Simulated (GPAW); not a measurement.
GaSe: dielectric tensor with PBEsol

The system is GaSe.

```
Se Ga
1.0
     1.88709    1.08951    8.70470
    -1.88709    1.08951    8.70470
     0.00000   -2.17902    8.70470
Se Ga
2 2
Cartesian
  0.0000 0.0000 15.0411
  0.0000 0.0000 19.7859
  0.0000 0.0000 24.9008
  0.0000 0.0000 1.2225
```

Measurements of this composition are mostly on another form, of space group No. 187.

* Program: GPAW 26.7.0
* Task: dielectric tensor
* Functional: PBEsol
* Potentials or basis: PAW data sets generated in the run's folder for this functional
* Cutoff: 500 eV
* Basis: pw
* k mesh: 7 × 7 × 7
* Occupations: fermi-dirac, width 0.001 eV
* Spin: no spin polarisation
* Response ecut: 80 eV
* Maxiter: 150
* Response k mesh: 7 × 7 × 7
* Response bands: 49
* Kernels: ["RPA"]
* Coarser k mesh: 7 × 7 × 7

```json
{"Band gap on the k mesh": "1.37 eV, indirect (least direct gap 1.37 eV)", "Electronic dielectric tensor (diagonal)": "7.39, 7.39, 4.30"}
```

Electronic dielectric tensor:
```
7.39 0.00 0.00
0.00 7.39 0.00
0.00 0.00 4.30
```

Run time: 16 min on 1 thread of Arm Neoverse V1, on a shared host, peak memory 0.73 GiB.

Caveat: the long-wavelength limit can be off by a per cent or two; an odd mesh through Γ misses points on the zone boundary, where band edges often lie; the program warned that so skewed a cell can give wrong results.
